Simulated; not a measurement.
The system is MnSe.

```xyz
2
Lattice="0.0000 2.9100 2.9100 2.9100 0.0000 2.9100 2.9100 2.9100 0.0000" Properties=species:S:1:pos:R:3 pbc="T T T"
Se    4.3650    4.3650    4.3650
Mn    0.0000    0.0000    0.0000
```

Base run:

* Program: an electronic-structure code
* Functional: PBEsol
* Potentials or basis: built-in PAW
* Cutoff: 420 eV (not typed: the program's choice for these potentials)
* k mesh: 7 × 7 × 7
* Occupations: fermi-dirac, width 0.05 eV
* Spin: collinear spin, ferromagnetic start
* Starting moments: [0.0, 8.0] μB
* Fixed moment: 8 μB

Its results: pressure 26.5 GPa; site moments Se +1.08; Mn +4.76 μB.

Task: The run is repeated on the same cell with these changes: fixed moment from 8 μB to 4 μB; moments at the start from [0.0, 8.0] to [0.0, 4.0]. What comes out?

Result: Pressure -6.1 GPa; site moments Se -0.04; Mn +3.67 μB.

Caveats: the total moment is fixed, so each spin has its own Fermi level; a cell with one magnetic atom can't hold antiferromagnetic order, which such compounds often take; the PAW data sets come from PBE, with cores solved anew for the run's functional, which leaves a small shift of forces and pressure; the thresholds are loose for stress.

Timing: of two timed runs behind this (PBEsol single point; inputs of 2 atoms), the shorter took 2.5 s of wall time and the longer 3.1 s, on 2 threads of Arm Neoverse V2. The hosts were shared, so the times are rough. The program was a development build.
